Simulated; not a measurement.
Crystal: Bi.

```xyz
4
Lattice="-4.4497 4.4497 2.0656 4.4497 -4.4497 2.0656 4.4497 4.4497 -2.0656" Properties=species:S:1:pos:R:3 pbc="T T T"
Bi    3.1535    1.2963    0.0000
Bi    1.2963    3.1535    2.0656
Bi    1.2963    5.7460    0.0000
Bi    3.1535   -1.2963    2.0656
```

This isn't the form of Bi at room conditions, which is rhombohedral.

Base run:

* Program: an electronic-structure code
* Functional: LDA
* Potentials or basis: all-electron LAPW, scalar-relativistic
* Cutoff: 161 eV
* Density cutoff: 644 eV
* Basis error allowed: 0.002 eV/atom
* k mesh: 7 × 7 × 7
* Occupations: fermi-dirac, width 0.05 eV
* Spin: no spin polarisation

Its results: pressure -2.8 GPa; largest force 0.157 eV/Å.

Question: The run is repeated on the same cell with these changes: functional from LDA to r2SCAN. What comes out?

Answer: Pressure -0.7 GPa; largest force 0.044 eV/Å.

Not every run made on this cell is shown here.

Wall-clock times with 4 atoms in the input: LDA band structure, 42 s; r2SCAN band structure, 48 s. They ran on 2 threads of Arm Neoverse V2. The times give a sense of scale, and aren't a controlled comparison. The hosts were shared, and the program was a development build.
